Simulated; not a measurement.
Ni₃Ge (space group Pm-3m) relaxed with several functionals (plane waves to 420 eV, scalar-relativistic PAW, no spin-orbit coupling, symmetry kept). The database cell has 11.00 Å³/atom; its temperature or method isn't stated, so the comparison with it is no error of the functional. No moments.

| functional | conventional cell | V (Å³/atom) | against the database cell (%) | gap on mesh (eV) | largest moment (μB) |
| --- | --- | --- | --- | --- | --- |
| PBE | a = 3.578 Å, b = 3.578 Å, c = 3.578 Å, α = 90.00°, β = 90.00°, γ = 90.00° | 11.45 | 4.1 | 0.00 | 0.00 |
| LDA | a = 3.489 Å, b = 3.489 Å, c = 3.489 Å, α = 90.00°, β = 90.00°, γ = 90.00° | 10.62 | -3.5 | 0.00 | 0.00 |
| PBE+D3(BJ) | a = 3.536 Å, b = 3.536 Å, c = 3.536 Å, α = 90.00°, β = 90.00°, γ = 90.00° | 11.05 | 0.5 | 0.00 | 0.00 |

Run times: 3 of the runs behind this (inputs of 4 atoms) needed 36 to 82 s of wall time each, on one thread of Arm Neoverse V1 or Intel Xeon Platinum 8175M (Skylake/Cascade Lake). The hosts were shared with other jobs. The program was a development build.
